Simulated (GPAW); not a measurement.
# TiNi (P4/mmm) in GPAW: notebook

The runs below take TiNi through single point, with PBEsol.

Program: GPAW 26.7.0. These are calculated values, not measurements. Logs are shortened: lines on timing, memory, paths and dates and some standing lists are left out, and cuts for length are marked. The log counts tension as positive stress, the text compression.

### 1 The crystal as given

The structure is tetragonal, space group P4/mmm (No. 123). The conventional cell has a = 2.869 Å, b = 2.869 Å, c = 3.242 Å, α = 90.00°, β = 90.00°, γ = 90.00°. Ni (site symmetry 4/mmm) has 8 Ti at 2.60 Å and 4 Ni at 2.87 Å as nearest neighbours. Ti (site symmetry 4/mmm) has 8 Ni at 2.60 Å and 4 Ti at 2.87 Å as nearest neighbours.

The cell comes from a database or a generator and needn't be the stable form of this composition.

### 2 Single point, PBEsol, collinear spin, ferromagnetic start, 13.34 Å³/atom

run.py reads:

```python
from ase import Atoms
from ase.dft.bandgap import bandgap
from ase.io import write
from ase.units import GPa
from gpaw import GPAW, PW, setup_paths

setup_paths.insert(0, '.')

atoms = Atoms(['Ni', 'Ti'],
              cell=[[2.8685434848, 0.0, 0.0],
                    [0.0, 2.8685434848, 0.0],
                    [0.0, 0.0, 3.2422592556]],
              scaled_positions=[[0.0, 0.0, 0.0],
                                [0.5, 0.5, 0.5]],
              pbc=True)
atoms.set_initial_magnetic_moments([1.0, 1.0])

calc = GPAW(mode=PW(600),
            xc='PBEsol',
            kpts={'size': (9, 9, 9), 'gamma': True},
            occupations={'name': 'fermi-dirac', 'width': 0.05},
            nbands=27,
            convergence={'density': 1e-05, 'energy': 1e-05},
            maxiter=150,
            txt='gpaw.txt')
atoms.calc = calc
energy = atoms.get_potential_energy()
forces = atoms.get_forces()
stress = atoms.get_stress()
calc.write('gs.gpw')
write('result.traj', atoms)
print(f'Energy: {energy:.6f} eV')
print('Forces (eV/A):')
print(forces.round(4))
print('Stress (GPa):', (stress / GPa).round(3))
print('Moments:', calc.get_magnetic_moments().round(3))
print('Fermi level:', round(calc.get_fermi_level(), 4), 'eV')
print(f'Gap: {bandgap(calc)[0]:.4f} eV, direct: {bandgap(calc, direct=True)[0]:.4f} eV')
```

Potentials or basis: PAW data sets generated in the run's folder for this functional, pw.

The run is started by

```
$ gpaw-setup -f PBEsol Ni Ti
$ OMP_NUM_THREADS=1 python run.py
```

gpaw.txt:

```text
__  _  _
 | _ |_)|_||  |
 |__||  | ||/\| - 26.7.0

Input parameters:
  mode=PW(ecut=600.0),
  convergence={'density': 1e-05, 'energy': 1e-05},
  kpts=MonkhorstPack(size=(9, 9, 9), gamma=True),
  maxiter=150,
  nbands=27,
  occupations=Occupations(name='fermi-dirac', width=0.05),
  xc=XC(name='PBEsol')

Diagonalizing LCAO Hamiltonian
Converting LCAO to pw mode
   .------.
  /|      |
 * |      |
 | |  Ti  |
 | .------.
 |/      /
 Ni-----*

Atoms  # Å, Bohr magnetons
|   | symbol |        x |        y |        z |    initial magnetic moments |
|---|--------|----------|----------|----------|-----------------------------|
| 0 |     Ni | 0.000000 | 0.000000 | 0.000000 | ( 0.0000,  0.0000,  1.0000) |
| 1 |     Ti | 1.434272 | 1.434272 | 1.621130 | ( 0.0000,  0.0000,  1.0000) |

Unit cell  # Å
| periodic |        x |        y |        z |  lengths |    angles |
|----------|----------|----------|----------|----------|-----------|
|      yes | 2.868543 | 0.000000 | 0.000000 | 2.868543 | 90.000000 |
|      yes | 0.000000 | 2.868543 | 0.000000 | 2.868543 | 90.000000 |
|      yes | 0.000000 | 0.000000 | 3.242259 | 3.242259 | 90.000000 |

Number of symmetries: 16
Symmetry operations  # r_c * U_cc + t_c -> r_c
|    | kind |            matrix            |
|----|------|------------------------------|
|  0 |  E   |  1, 0, 0,  0, 1, 0,  0, 0, 1 |
|  1 |  σ   |  1, 0, 0,  0, 1, 0,  0, 0,-1 |
|  2 |  σ   |  1, 0, 0,  0,-1, 0,  0, 0, 1 |
|  3 |  C2  |  1, 0, 0,  0,-1, 0,  0, 0,-1 |
|  4 |  σ   |  0, 1, 0,  1, 0, 0,  0, 0, 1 |
|  5 |  C2  |  0, 1, 0,  1, 0, 0,  0, 0,-1 |
|  6 |  C4  |  0, 1, 0, -1, 0, 0,  0, 0, 1 |
|  7 |  S4  |  0, 1, 0, -1, 0, 0,  0, 0,-1 |
|  8 |  C4  |  0,-1, 0,  1, 0, 0,  0, 0, 1 |
|  9 |  S4  |  0,-1, 0,  1, 0, 0,  0, 0,-1 |
| 10 |  σ   |  0,-1, 0, -1, 0, 0,  0, 0, 1 |
| 11 |  C2  |  0,-1, 0, -1, 0, 0,  0, 0,-1 |
| 12 |  σ   | -1, 0, 0,  0, 1, 0,  0, 0, 1 |
| 13 |  C2  | -1, 0, 0,  0, 1, 0,  0, 0,-1 |
| 14 |  C2  | -1, 0, 0,  0,-1, 0,  0, 0, 1 |
| 15 |  i   | -1, 0, 0,  0,-1, 0,  0, 0,-1 |

BZ-sampling:
  Number of BZ points: 729
  Number of IBZ points: 75

  Monkhorst-Pack size: [9, 9, 9]
  Monkhorst-Pack shift: [0, 0, 0]

K-points  # in reciprocal-cell coordinates
|     |                                coordinates |     weight |
|-----|--------------------------------------------|------------|
|   0 | (  0.00000000,   0.00000000,   0.00000000) | 0.00137174 |
|   1 | (  0.00000000,   0.00000000,   0.11111111) | 0.00274348 |
|   2 | (  0.00000000,   0.00000000,   0.22222222) | 0.00274348 |
|   3 | (  0.00000000,   0.00000000,   0.33333333) | 0.00274348 |
|   4 | (  0.00000000,   0.00000000,   0.44444444) | 0.00274348 |
|   5 | (  0.11111111,   0.00000000,   0.00000000) | 0.00548697 |
|   6 | (  0.11111111,   0.00000000,   0.11111111) | 0.01097394 |
|   7 | (  0.11111111,   0.00000000,   0.22222222) | 0.01097394 |
|   8 | (  0.11111111,   0.00000000,   0.33333333) | 0.01097394 |
|   9 | (  0.11111111,   0.00000000,   0.44444444) | 0.01097394 |
| ... |                                            |            |
|  74 | (  0.44444444,   0.44444444,   0.44444444) | 0.01097394 |

Plane wave coefficients: 913
Cutoff: 600.0 eV

Spin-components: 2 (collinear spins)
Bands:           27
Projectors:      12
Spin-degeneracy: 1
Datatype:        complex128

Parallelization:
  kpt:    1
  domain: 1
  band:   1

Density:
  Valence electrons: 28.0
  Components: 2
  Grid points: [18 18 20]
  Charge: 0.0  # |e|

Potential:
  Grid points: [18 18 20]

species:
  Ni:
    name:    Nickel
    Z:       28.0
    valence: 16
    core:    12
    charge:  0.0  # [|e|]
    compensation charges:
      type: gauss
      rc: 0.36  # [Å]
      lmax: 2
    cutoffs:
      filter: 2.14  # [Å]
      core: 1.98  # [Å]
    projectors
    | kind |    occ | energy [eV] | rcut [Å] |
    |------|--------|-------------|----------|
    |   4s |  2.000 |      -5.661 |    1.164 |
    |   3p |  6.000 |     -71.261 |    1.207 |
    |   4p |  0.000 |      -1.193 |    1.207 |
    |   3d |  8.000 |      -8.901 |    1.138 |
    |    s |        |      21.550 |    1.164 |
    |    d |        |      18.310 |    1.138 |

    Using partial waves for Ni as LCAO basis

  Ti:
    name:    Titanium
    Z:       22.0
    valence: 12
    core:    10
    charge:  0.0  # [|e|]
    compensation charges:
      type: gauss
      rc: 0.38  # [Å]
      lmax: 2
    cutoffs:
      filter: 2.23  # [Å]
      core: 1.02  # [Å]
    projectors
    | kind |    occ | energy [eV] | rcut [Å] |
    |------|--------|-------------|----------|
    |   3s |  2.000 |     -62.441 |    1.270 |
    |   4s |  2.000 |      -4.477 |    1.270 |
    |   3p |  6.000 |     -38.776 |    1.058 |
    |   4p |  0.000 |      -1.449 |    1.058 |
    |   3d |  2.000 |      -4.275 |    1.058 |
    |    d |        |      22.937 |    1.058 |

    Using partial waves for Ti as LCAO basis

Reference energy: -64530.336478  # eV

eigensolver:
  PPCG
  Converge bands: occupied
  niter=2

density mixing:
  MSR1-Mixer
  Pratt-step length: 0.05
  Maximum mixing coefficient: 0.75
  Old densities: 10
  SVD Regularization: 0.005
  Good broyden scale: 1.0
  Trust region scale: 1.0
  Backstep threshold: 4.0
  History deletion threshold: 6.0
  Fourier metric: weight=20.0, sigma=0.015

occupation numbers:
  Fermi-Dirac:
    width: 0.0500  # eV

poisson solver:
  ecut: 4800.0  # eV

xc functional:
  name: PBEsol with 2 nearest neighbor stencil

convergence criteria:
- Maximum integral of absolute [dens]ity change: 1e-05 electrons / valence electron
- Maximum [total energy] change in last 3 cyles: 1e-05 eV / valence electron
- Maximum integral of absolute [eigenst]ate change: 4e-08 eV^2 / valence electron
maximum number of iterations: 150

SCF iterations
|iter     | |      energy | eigst |  dens |  magmom |
|---------|-|-------------|-------|-------|---------|
|iter:   1| |  -16.600249 | +0.05 |       |  +2.0042|
|iter:   2| |  -16.001216 | -2.35 | -0.91 |  +1.9269|
|iter:   3| |  -15.700684 | -2.32 | -1.02 |  +1.6368|
|iter:   4| |  -15.809776 | -2.77 | -1.34 |  +1.3572|
|iter:   5| |  -15.798980 | -3.17 | -1.31 |  +1.0526|
|iter:   6| |  -15.844268 | -3.14 | -1.69 |  +0.6069|
|iter:   7| |  -15.852721 | -3.89 | -2.02 |  +0.3423|
|iter:   8| |  -15.856512 | -4.29 | -2.31 |  +0.1786|
|iter:   9| |  -15.857267 | -4.38 | -2.53 |  +0.1130|
|iter:  10| |  -15.857464 | -5.43 | -2.86 |  +0.1030|
|iter:  11| |  -15.857607 | -4.67 | -3.11 |  +0.0504|
|iter:  12| |  -15.857622c| -5.42 | -3.15 |  +0.0050|
|iter:  13| |  -15.857634c| -6.81 | -3.58 |  -0.0106|
|iter:  14| |  -15.857636c| -6.80 | -3.90 |  -0.0050|
|iter:  15| |  -15.857637c| -7.19 | -4.33 |  -0.0009|
|iter:  16| |  -15.857637c| -7.54c| -5.03c|  +0.0000|

Converged in 16 steps
Energy contributions relative to reference atoms: (reference = -64530.336478)

Energy contributions:
  Kinetic:           8.631859
  Coulomb:          -7.556133
  Zero:              0.154059
  External:          0.000000
  Xc:              -17.075537
  Entropy:          -0.023770
  Spinorbit:         0.000000
  ----------------------------
  Free energy:     -15.869522
  Extrapolated:    -15.857637

dipole moment: (-5.922639, -5.922639, -6.694245)  # |e|*Ang

Total magnetic moment: (0.000000, 0.000000, 0.000041)

Local magnetic moments
|        x |        y |        z |
|----------|----------|----------|
| 0.000000 | 0.000000 | 0.000012 |  # Ni   0
| 0.000000 | 0.000000 | 0.000022 |  # Ti   1

Fermi level: 9.196
Eigenvalues  # (at kpt = [0.000, 0.000, 0.000])
| band index |      eig [eV] | occ [0-1] |      eig [eV] | occ [0-1] |
|------------|---------------|-----------|---------------|-----------|
|          0 |       -54.586 |     1.000 |       -54.586 |     1.000 |
|        ... |               |           |               |           |
|          5 |       -23.774 |     1.000 |       -23.774 |     1.000 |
|          6 |       -23.774 |     1.000 |       -23.774 |     1.000 |
|          7 |         1.357 |     1.000 |         1.357 |     1.000 |
|          8 |         5.195 |     1.000 |         5.195 |     1.000 |
|          9 |         5.455 |     1.000 |         5.455 |     1.000 |
|         10 |         7.157 |     1.000 |         7.157 |     1.000 |
[... 8 lines left out ...]
|         19 |        19.247 |     0.000 |        19.247 |     0.000 |
|         20 |        19.247 |     0.000 |        19.247 |     0.000 |
|        ... |               |           |               |           |
|         26 |        31.124 |     0.000 |        31.124 |     0.000 |

No gap
No difference between direct/indirect transitions

Forces  # eV/Ang
|        x |        y |       z |
|----------|----------|---------|
|  0.00000 |  0.00000 | 0.00000 |  # Ni   0
| -0.00000 | -0.00000 | 0.00000 |  # Ti   1

Stress tensor  # eV/Ang^3
|        x |        y |        z |
|----------|----------|----------|
| 0.010835 | 0.000000 | 0.000000 |
| 0.000000 | 0.010835 | 0.000000 |
| 0.000000 | 0.000000 | 0.035140 |

# Writing to gs.gpw (mode='')
```

stdout:

```text
Energy: -15.857637 eV
Forces (eV/A):
[[ 0.  0.  0.]
 [-0. -0.  0.]]
Stress (GPa): [1.736 1.736 5.63  0.    0.    0.   ]
Moments: [0. 0.]
Fermi level: 9.1956 eV
Gap: 0.0000 eV, direct: 0.0000 eV
```

Wall time 85 s (1 thread of Intel Xeon Platinum 8488C (Sapphire Rapids), shared host); peak memory 0.21 GiB.

What came out:

```yaml
Free_energy: -15.8695 eV
Pressure: -3.0 GPa
Band_gap_on_the_k_mesh: none (metal or under the smearing width)
Net_moment: 0.00 μB per cell
```

Caveat: the density grid can change from cell to cell, which puts small steps into energies and stress; the stock nickel data set gives pressures a few GPa off other programs.

### 3 Single point, PBEsol, collinear spin, ferromagnetic start, 13.34 Å³/atom

run.py, as its differences from that of step 2:

```diff
@@ -9,5 +9,5 @@
 atoms = Atoms(['Ni', 'Ti'],
-              cell=[[2.8685434848, 0.0, 0.0],
-                    [0.0, 2.8685434848, 0.0],
-                    [0.0, 0.0, 3.2422592556]],
+              cell=[[2.9283048074, 0.0, 0.0],
+                    [0.0, 2.9283048074, 0.0],
+                    [0.0, 0.0, 3.1112725219]],
               scaled_positions=[[0.0, 0.0, 0.0],
```

Potentials or basis: PAW data sets generated in the run's folder for this functional, pw.

The run is started by

```
$ gpaw-setup -f PBEsol Ni Ti
$ OMP_NUM_THREADS=1 python run.py
```

Run time: 80 s. Hardware: 1 thread of Intel Xeon Platinum 8488C (Sapphire Rapids), shared host; peak memory 0.21 GiB.

Results (log left out):

| Property | Result |
| --- | --- |
| Free energy | -15.8855 eV |
| Pressure | -2.7 GPa |
| Band gap on the k mesh | none (metal or under the smearing width) |
| Net moment | 0.00 μB per cell |

Caveat: the density grid can change from cell to cell, which puts small steps into energies and stress; the stock nickel data set gives pressures a few GPa off other programs.
